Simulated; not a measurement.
Runs of the program on Ta2Se. It takes space group P4/nmm (No. 129, tetragonal). Conventional cell: a = 3.375 Å, b = 3.375 Å, c = 9.832 Å, α = 90.00°, β = 90.00°, γ = 90.00°. Ta (site symmetry 4mm) is surrounded by 9 Ta at 2.83 to 3.17 Å and 1 Se at 2.84 Å. Ta (site symmetry 4mm) is surrounded by 4 Se at 2.67 Å and 4 Ta at 2.90 Å. Around Se (site symmetry 4mm) lie 5 Ta at 2.67 to 2.84 Å.

```tsv
task	level	U	cell	k mesh	cutoff (eV)	points for each segment of the path	hubbard projectors	double counting	gap on the mesh (eV)	pressure (GPa)	largest force (eV/Å)
band structure	PBEsol+U	Ta d U = 8 eV	as given	8 × 8 × 3	420	14	ortho-atomic (the default)	fll (the default)	none	12.3	1.87
band structure	HSE06	-	as given	6 × 6 × 2	420	4	-	-	none	-	0.20
relaxation of cell and atoms	LDA	-	relaxed	8 × 8 × 3	420	-	-	-	none	0.0	-
band structure	PBEsol+U	Ta d U = 5 eV	as given	8 × 8 × 3	420	14	ortho-atomic (the default)	fll (the default)	none	1.7	0.54
band structure	r2SCAN	-	as given	8 × 8 × 3	500	14	-	-	none	(a)	(b)
```

Alike in all rows: potentials or basis built-in PAW; no spin polarisation; smearing fermi-dirac 0.05 eV.

Estimate the missing entries.

(a) 0.7; (b) 0.15.

Caveats: the PAW data sets come from PBE, with cores solved anew for the run's functional, which leaves a small shift of forces and pressure; U without spin polarisation on a metal has little footing (some runs); forces of over 1 eV/Å show positions far from the minimum, so gaps and moduli don't describe the material at rest (some runs); the plane-wave basis is chosen anew once the cell has moved, so the energies of steps on either side of that aren't comparable (some runs).

A k mesh can miss the band edges, and the runs leave out spin-orbit coupling on Se, Ta.

A gap of «none» marks a metal or a gap under the smearing width.

Not every run made on this cell is shown here.

Wall times with 6 atoms in the input: PBEsol+U band structure (2 runs), 46 to 48 s each on 2 threads; r2SCAN band structure, 57 s on 2 threads; LDA cell relaxation, 88 s on 2 threads; HSE06 band structure, 2.8 min on one NVIDIA H100 GPU, with 2 threads. They ran on 2 threads of various AMD EPYC, Arm Neoverse and Intel Xeon processors, plus one NVIDIA H100 GPU for one of the runs. The times give a sense of scale, and aren't a controlled comparison. The hosts were shared, and the program was a development build.
